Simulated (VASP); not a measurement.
NiS:

```
Ni S
1.0
     3.42500    0.00000    0.00000
    -1.71250    2.96614    0.00000
     0.00000    0.00000    5.34000
Ni S
2 2
Direct
  0.00000 0.00000 0.50000
  0.00000 0.00000 0.00000
  0.66667 0.33333 0.75000
  0.33333 0.66667 0.25000
```

| Property | Result |
| --- | --- |
| Program | VASP 6.6.1 |
| Task | single point |
| Functional | PBE |
| Potentials or basis | VASP PAW PBE potentials, release 64 (Ni, S) |
| Cutoff | 520 eV |
| k mesh | 9 × 9 × 5 |
| Occupations | fermi-dirac, width 0.05 eV |
| Spin | collinear spin, ferromagnetic start |
| Starting moments | [1.0, 1.0, 0.0, 0.0] μB |

On this cell: pressure -1.6 GPa; largest force under 0.003 eV/Å; net moment 0.00 μB per cell; band gap on the k mesh none (metal or under the smearing width).

The same run follows on a disturbed copy (atoms moved at random, drawn with an rms of 0.05 Å):

```xyz
4
Lattice="3.4250 0.0000 0.0000 -1.7125 2.9661 0.0000 0.0000 0.0000 5.3400" Properties=species:S:1:pos:R:3 pbc="T T T"
Ni   -0.0098   -0.0364    2.6382
Ni   -0.0080    0.0067   -0.0023
S     1.6688    0.9519    4.0203
S    -0.0181    2.0088    1.3289
```

Q: What does the disturbed cell give?

A: The energy (extrapolated to zero smearing) moves by +3.7 meV/atom; pressure -1.4 GPa; largest force 0.256 eV/Å; net moment 0.00 μB per cell; band gap on the k mesh none (metal or under the smearing width).

Forces in eV/Å, atoms in the order of the input:
```
Ni  -0.064  0.088  0.205
Ni  -0.093 -0.007 -0.071
S    0.148  0.152 -0.144
S    0.009 -0.233  0.009
```

Stress tensor (GPa, compression positive):
```
-0.25 -0.03 -0.13
-0.03 -0.22 -0.04
-0.13 -0.04 -3.86
```

Time and hardware: of two timed runs behind this (PBE single point; inputs of 4 atoms), the shorter took 2 min of wall time and the longer 14 min, on one MPI rank of Intel Xeon Platinum 8488C (Sapphire Rapids). Launch command: `mpirun -np 1 vasp_std > vasp.out`. The hosts were shared with other jobs, which can slow a run.
